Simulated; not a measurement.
Be on a Ga site in GaN

The calculation used an electronic-structure code, DFT PBEsol, scalar-relativistic, plane waves, PAW. Run with 420 eV cutoff, 2×2×2 k-mesh, shifted by half a step, Gaussian smearing of 0.01 eV, collinear spin in charge 0 alone.

Host crystal, relaxed:

```xyz
4
Lattice="3.1828 0.0000 0.0000 -1.5914 2.7564 0.0000 0.0000 0.0000 5.1852" Properties=species:S:1:pos:R:3 pbc="T T T"
Ga    1.5914    0.9188    2.5883
Ga    0.0000    1.8376    5.1809
N     1.5914    0.9188    4.5413
N     0.0000    1.8376    1.9487
```

Supercell of 36 atoms, rows in host cell vectors: -1 1 -1; 2 1 -1; -1 -2 -1. Atoms relax at the host's cell from a start displaced at random by 0.06 Å near the defect, so other minima may exist. The cell is small, so energies carry finite-size errors of tenths of an eV. The host's Kohn–Sham gap is 1.88 eV. Atoms are taken from and returned to the elements' standard states. Charged cells are corrected for image charges with the computed static dielectric tensor (mean 10.5) and aligned with the host's potential at far atoms (alignment terms reach 0.35 eV). No band-filling term is added, and the Fermi level counts from the host's valence band top.

Starting moments were lost in some runs.

Defect: Be on a Ga site set at (0.667, 0.333, 0.499) of the host cell. Before relaxation its nearest neighbours are 4 N at 1.95 Å.

| charge | E_f at the valence band top (eV) | over the neutral state (eV) | moment (μB) | largest move (Å) | atoms near the site |
| --- | --- | --- | --- | --- | --- |
| 0 | 1.13 | 0.00 | 0.00 | 0.12 | 1 N at 1.81 Å, 3 N at 1.84 Å |
| -1 | 1.25 | 0.11 | 0.00 | 0.12 | 4 N at 1.83 Å |

Among the charges computed the stable one is 0 at the valence band top, changing to -1 at 0.11 eV. In charge 0 the cell has partly filled bands: a level of the defect may be part filled, the carrier may sit in the host's bands, or levels may cross between the k points, so transitions that involve it are doubtful.

Cost: 3 runs of about 18 core-minutes in all, on Intel Xeon Processor @ 2.70GHz (shared hosts).